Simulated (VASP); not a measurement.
A run of VASP 6.6.1:

INCAR

```
PREC = Accurate
ENCUT = 520
EDIFF = 1E-6
ISMEAR = 0
SIGMA = 0.1
LREAL = False
LASPH = True
NELM = 80
ALGO = Normal
ISIF = 2
LWAVE = False
LCHARG = True
GGA = PS
LELF = True
LVHAR = True
NBANDS = 20
```

Contents of KPOINTS:

```
Automatic mesh
0
Gamma
  6 6 2
```

Contents of POSCAR:

```
SrMg2Sb2
1.0
    4.7000002608      0.0000000000      0.0000000000
   -2.3500001304      4.0703196236      0.0000000000
    0.0000000000      0.0000000000      7.8300000000
Sr Mg Sb
1 2 2
Direct
    0.0000000000      0.0000000000      0.0000000000
    0.3333333333      0.6666666667      0.6286000000
    0.6666666667      0.3333333333      0.3714000000
    0.3333333333      0.6666666667      0.2571000000
    0.6666666667      0.3333333333      0.7429000000
```

Potentials or basis: VASP PAW PBE potentials, release 64 (Sr_sv, Mg, Sb).

The run is started by

```console
$ cat potpaw_PBE.64/Sr_sv/POTCAR potpaw_PBE.64/Mg/POTCAR potpaw_PBE.64/Sb/POTCAR > POTCAR
$ mpirun -np 1 vasp_std > vasp.out
```

Hardware: 1 thread of AMD EPYC 9R45 (Zen 5) (shared host).

**Question.** Estimate the wall time of this run.

**Answer.** Wall time 28 s on 1 thread of AMD EPYC 9R45 (Zen 5), on a shared host, peak memory 0.25 GiB. Counts: scf iterations 13, k points 14.
